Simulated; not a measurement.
# Relaxation of Y

The start is Y, a crystal from a database, its volume scaled a little. Where does it settle when we relax cell and atoms, and what is it like there?

All numbers below are computed with an electronic-structure code (DFT, PBE, no spin polarisation, plane waves, PAW).

**Measured values to compare with.**

The stable form of yttrium under ordinary conditions is the hcp α phase. Its hexagonal cell is given in a reference work as a = 3.65 Å and c = 5.73 Å [3]. A measurement on yttrium foil by EXAFS at the Y K-edge gives a first-shell Y–Y distance of 3.61 ± 0.01 Å, fitted as one shell of 12 neighbours [7]. In the hcp cell these are six neighbours at the distance a and six slightly closer ones, so the fitted distance is an average over the two sets and agrees with the cell.

The energy needed to separate the crystal into atoms comes from reference works. One gives 100.49 kcal/mol at 0 K and 100.7 kcal/mol at 298.15 K [2]; the difference of about 0.2 kcal/mol reflects the larger heat content of the gas. The formation enthalpy of the atomic gas is also given as 421.3 kJ/mol [1], which matches the room-temperature value. Cohesive energies are listed as 4.37 eV/atom at 0 K, relative to neutral ground-state atoms [5], and as 100.8 kcal/mol [6]; these are the same value in different units. A static calculation leaves out the zero-point motion of the crystal, and its cohesive energy should therefore be compared with the 0 K value raised by roughly 0.02 eV/atom.

The standard entropy at 298 K is 44.4 J/(mol K) [4]. The transition from the α phase to the bcc β phase, which takes place on heating shortly below the melting point, has a compiled enthalpy of 4.99 kJ/mol [4], also given as 5.0 kJ/mol [11].

The compiled densities are 4.47 g/cm³ [10], 4.457 g/cm³ [8] and 4.478 g/cm³ [9]. The first is the usual value and agrees with the cell above; the other two are slightly off, one low and one high.

Sources

[1] a printed reference work, on standard thermodynamic data of minerals and elements
[2] a printed reference work, on thermochemical properties of yttrium and zinc compounds
[3] a printed reference work, on periodic table of element crystal structure data
[4] a printed reference work, on thermodynamic properties of rare-earth metals
[5] a printed reference work, on covalent crystals and cohesive energies of elements
[6] a printed reference work, on crystal bonding, cohesive energies and elasticity of elements
[7] "Local Environment of Sc and Y Dopant Ions in Aluminum Nitride Thin Films" (2024, doi:10.1021/acsaelm.3c01390)
[8] a printed reference work, on nodularising agents and rare earths for cast iron
[9] a printed reference work, on physical and magnetic constants of rare-earth metals
[10] a printed reference work, on physical constants of elements and simple compounds
[11] a printed reference work, on enthalpies of polymorphic transitions in elements and compounds

The values used for the comparison:

A printed reference work, data compilation reports, for a bulk crystal of Y: lattice constant a 3.65 Å.

The runs below are set against these values where they give the same quantity.

## Step 1: The system as given

Symmetry: P6_3/mmc, No. 194, hexagonal system. The conventional cell has a = 3.697 Å, b = 3.697 Å, c = 5.818 Å, α = 90.00°, β = 90.00°, γ = 120.00°. Around Y (site symmetry -6m2) lie 12 Y at 3.61 to 3.70 Å.

Structure file:

```
CELL_PARAMETERS angstrom
1.84831 3.20137 0.00000
-1.84831 3.20137 0.00000
0.00000 0.00000 5.81843
ATOMIC_POSITIONS crystal
Y 0.33330 0.33340 0.25000
Y 0.66660 0.66670 0.75000
```

It starts from an earlier solution of the starting cell (checkpoint.read).

## Step 2: Relaxing

input.yaml

```yaml
crystal:
  lattice:
    - [1.848313, 3.201371, 0.0]
    - [-1.848313, 3.201371, 0.0]
    - [0.0, 0.0, 5.818428]
  atoms:
    - { symbol: "Y", position: [0.3333, 0.3334, 0.25] }
    - { symbol: "Y", position: [0.6666, 0.6667, 0.75] }
  symmetry: { tolerance: 0.0003 }
kpoints:
  mp_grid: { grid: [10, 10, 6], shift: [0, 0, 0] }
magnetization:
  spin_polarized: false
scf:
  occupations: { method: fermi_dirac }
  lower_state_search: "off"
hamiltonian:
  pseudopotentials: { kind: paw }
  xc: pbe
basis:
  ecutwfc: 420
  fft_grid_basis: typed
relax:
  max_steps: 40
  cell: { p_target: 0.0 }
  f_tol: 0.03
output:
  forces: true
  stress: true
  eigenvalues: true
  bader: true
  populations: true
  elf: true
  write_potential: true
  volumetric_format: npy
  dos:
    e_range: [-12, 8]
    de: 0.05
    projected: { site_lists: { "Y": ["Y"] } }
checkpoint:
  read: saved_state
```

Run with:

```sh
$ dft run input.yaml --threads 2 --pin off --max-ram 3584MiB --backend cpu --events-out ev --progress --plain --runs-dir out
```

The log of the run:

```text
Warning: the atoms were moved onto the symmetric positions of the space group found under crystal.symmetry.tolerance 3.0e-4 (fractional; no operation is sought that the atoms, as they stand in a round, miss by more than twice it, and no atom is moved by as much as it), and the run uses the moved positions. Before a round's move an operation carried an atom to 1.85e-4 Å from where it should land, the largest such distance. Atom 0 (counting from 0) moved farthest, by 2.13e-4 Å; the longest move in fractions of the cell, of whichever atom, is 0.24 of the tolerance, in 1 round. To run the atoms as typed, lower crystal.symmetry.tolerance until the operations that they miss are no longer found, or set crystal.symmetry.detect: false (a key that needs symmetry detection or time reversal refuses this as the deck is read). The positions used, in the order of the run's atom list: position: [0.3333333333333333, 0.3333333333333333, 0.25]; position: [0.6666666666666666, 0.6666666666666666, 0.75]; The lattice was moved too: crystal.lattice keeps the space group found at crystal.symmetry.tolerance 3.0e-4 only nearly: the operation that it misses by the most changes a squared length by the fraction 5.54e-7. The run uses the lattice that is a stretch of the typed one, with no rotation, onto the one that keeps every operation to a double's rounding (on a very oblique basis the stretch itself rounds by more); the deck's lattice vector that moved farthest moved by 5.91e-7 Å. To run the lattice as typed, set crystal.symmetry.tolerance under 5.54e-7, the least fraction by which an operation that the lattice misses changes a squared length (the same key also sets how far an atom may lie from its image, so lowering it can lose operations that the atoms keep only within it), or set crystal.symmetry.detect: false, as for the atoms. crystal.lattice made exact, in Å and degrees: [[1.8483127043129544, 3.201371512145068, 0.0], [-1.8483127043129544, 3.201371512145068, 0.0], [0.0, 0.0, 5.818428]]. Pasted over the deck's crystal.lattice, beside positions in fractional coordinates, it runs the same cell (given as lengths and angles, that cell in the form's own orientation, a rigid turn of the misfit's size from the one run here, for which a checkpoint.post_process_only pass over this run's state can be refused: where this run relaxes nothing, give such a pass this deck's own crystal.lattice, as typed; behind a relaxation, as crystal.lattice, the state's own cell, identity.cell in its checkpoint.json), and a matrix so pasted ends this notice, except on a very skew basis of the lattice, where the rounding of the pasted numbers themselves can read as a misfit: the cell is then moved again, and that move is told again. The lattice as run is in this notice's lattice.as_run_ang field (Run.prep()["deck_notices"] in Python, the deck_notice line of an events file, deck_notices of dft run --dry-run=json, or deck_notices in record.json in the deck's checkpoint.write directory).
Warning: checkpoint.read: basis.xc_grid differs: saved 1, current 2 (points along each axis for each point of the dense box; where the key is left out runs that use forces, runs that use the stress, dielectric runs by a finite field, finite-displacement phonons, runs of phonons.displacement_patterns under a GGA or a meta-GGA, phonons by method: dfpt, dielectric runs by the response, runs on support functions, runs on PAW files under a meta-GGA or a hybrid on one, runs at kind: all_electron or under a hybrid on a GGA, runs under a text's formulas of a gradient, and runs on PAW files that evaluate rPW86 or Becke's exchange or LYP's correlation can take a finer level, which can go by the root key accuracy; a number is taken as typed: the saved number, typed, holds this deck to the state's level, where the deck is accepted there); the SCF iterates at this deck's level from the saved density; a trajectory continued from that state goes on on another energy surface; basis.xc_grid: 1, typed and accepted, keeps it on the saved one
Warning: RAYON_NUM_THREADS=2 ignored (pool sized by the plan → 2); use --threads N
Engine: dft, x86_64-unknown-linux-gnu
Pseudopotentials: kind: paw
Pseudopotential: Y, paw, valence charge 11, recommended cutoff 420 eV (normal), Y.paw
Functional definition: PBE
  parameter kappa = 0.804
  parameter beta = 0.06672455060314922
  exchange = pbe_x(kappa = kappa, mu = beta*pi^2/3)
  correlation = pbe_c(beta = beta)
Crystal: 2 atoms, lattice volume = 68.857 Å³
Basis set: ecut = 420 eV, 1387 PW (Γ), exchange–correlation on 50×50×80 points (8 copies of the dense FFT grid, shifted against one another)
Bands: 15, of which v1, the nominal top of the filled ones, is band 11 counted from 1 (10 counted from 0)
Symmetry: 24 space group operations
Space group: P63/mmc (ITA 194), of the structure as read, at distance tolerance 1.2e-3 Å
k-points: 56 of 600
Non-local potential: Y, projectors of the file, l = 0: 3, l = 1: 2, l = 2: 2, l = 3: 1
PAW form: soft (Blöchl's): semilocal exchange-correlation on the pseudo side does not see the compensation charge
PAW one-centre angular grid: Y, 590 points (default); XC on 64 Gauss nodes
Initial density: read from a saved state, or passed on in memory by an earlier SCF of this step, an earlier step, the calling program or the single point that the run made first
Initial wavefunctions: pseudopotential atomic-orbital guess
Functional: x = pbe(κ = 0.804, μ = 0.2195149727645171), c = pbe(β = 0.06672455060314922)
iter 1 solved again at ethr=2.25e-6 eV; its pass at ethr=3.10e-3 eV (dr2=4.94e-4 eV) is discarded
SCF iter   1: F=—  HF=-7697.383552 eV  |F-HF|=—  |Δ(HF+E_count)|=         —  Δρ=8.50e-4  dr2=4.34e-4  ethr=2.25e-6  ⟨swp⟩=2.9  Hψ=5779  notcnv=0
preconditioner: auto → Kerker (q_TF=auto, 2.256 Å⁻¹)  [metal: Δε(μ)=0.020 eV  Ē_g=2.467 eV  σ=0.100 eV  W_gap=0.05  n_scr=22 (ndim 8)  ℏωp=11.0 eV  f_vac=0.000  D(μ)=3.94/eV (n_scr^D=34)]
SCF iter   2: F=—  HF=-7697.383590 eV  |F-HF|=—  |Δ(HF+E_count)|=   3.78e-5  Δρ=4.97e-4  dr2=1.94e-4  ethr=1.97e-6  ⟨swp⟩=1.0  Hψ=840  notcnv=0
SCF iter   3: F=—  HF=-7697.383575 eV  |F-HF|=—  |Δ(HF+E_count)|=   1.46e-5  Δρ=8.00e-5  dr2=3.14e-6  ethr=8.81e-7  ⟨swp⟩=2.2  Hψ=1218  notcnv=0
SCF iter   4: F=—  HF=-7697.383571 eV  |F-HF|=—  |Δ(HF+E_count)|=   4.36e-6  Δρ=9.57e-6  dr2=4.77e-8  ethr=4.55e-10  ⟨swp⟩=6.1  Hψ=5344  notcnv=0
SCF iter   5: F=-7697.383571 eV  HF=-7697.383571 eV  |F-HF|=1.27e-9  |Δ(HF+E_count)|=   3.00e-8  Δρ=2.17e-6  dr2=2.90e-9  ethr=2.17e-10  ⟨swp⟩=5.0  Hψ=4678  notcnv=0
SCF 1 converged in 5 iterations: F = -7697.383571 eV  dr2 = 2.90e-9
relax step   1: F+E_penalty+E_count = -7697.38357073 eV  Δ(F+E_penalty+E_count) = +0.000e0 eV  max|allowed force component| = 2.544e-17 eV/Å  Δτ_max = 0.0000 Å  P = -1.663 GPa  Ω = 68.857 Å³  (5 SCF iters, dr2 threshold 1.00e-7 eV, accepted)
Crystal: 2 atoms, lattice volume = 65.935 Å³
Basis set: ecut = 420 eV, 1267 PW (Γ), exchange–correlation on 50×50×80 points (8 copies of the dense FFT grid, shifted against one another)
Initial density: handed on by an earlier stage of this run
Initial wavefunctions: those handed on with the density
iter 1 solved again at ethr=5.26e-7 eV; its pass at ethr=3.10e-3 eV (dr2=1.16e-4 eV) is discarded
SCF iter   1: F=—  HF=-7697.400140 eV  |F-HF|=—  |Δ(HF+E_count)|=         —  Δρ=5.83e-4  dr2=1.11e-4  ethr=5.26e-7  ⟨swp⟩=2.5  Hψ=6185  notcnv=0
preconditioner: auto → Kerker (q_TF=auto, 2.272 Å⁻¹)  [metal: Δε(μ)=0.028 eV  Ē_g=2.531 eV  σ=0.100 eV  W_gap=0.07  n_scr=22 (ndim 8)  ℏωp=11.2 eV  f_vac=0.000  D(μ)=3.74/eV (n_scr^D=34)]
SCF iter   2: F=—  HF=-7697.400158 eV  |F-HF|=—  |Δ(HF+E_count)|=   1.89e-5  Δρ=3.35e-4  dr2=4.03e-5  ethr=5.03e-7  ⟨swp⟩=1.0  Hψ=840  notcnv=0
SCF iter   3: F=—  HF=-7697.400178 eV  |F-HF|=—  |Δ(HF+E_count)|=   1.99e-5  Δρ=3.67e-5  dr2=8.09e-7  ethr=1.83e-7  ⟨swp⟩=2.4  Hψ=1367  notcnv=0
SCF iter   4: F=-7697.400179 eV  HF=-7697.400179 eV  |F-HF|=1.27e-8  |Δ(HF+E_count)|=   3.19e-7  Δρ=5.66e-6  dr2=1.70e-8  ethr=9.09e-10  ⟨swp⟩=8.0  Hψ=5119  notcnv=0
SCF 2 converged in 4 iterations: F = -7697.400179 eV  dr2 = 1.70e-8
```

(Part 1 of 2 ends here.)

The run behind this (2 atoms in its input) needed 18 s (wall time) on 2 threads (processor not recorded). The program was a development build.
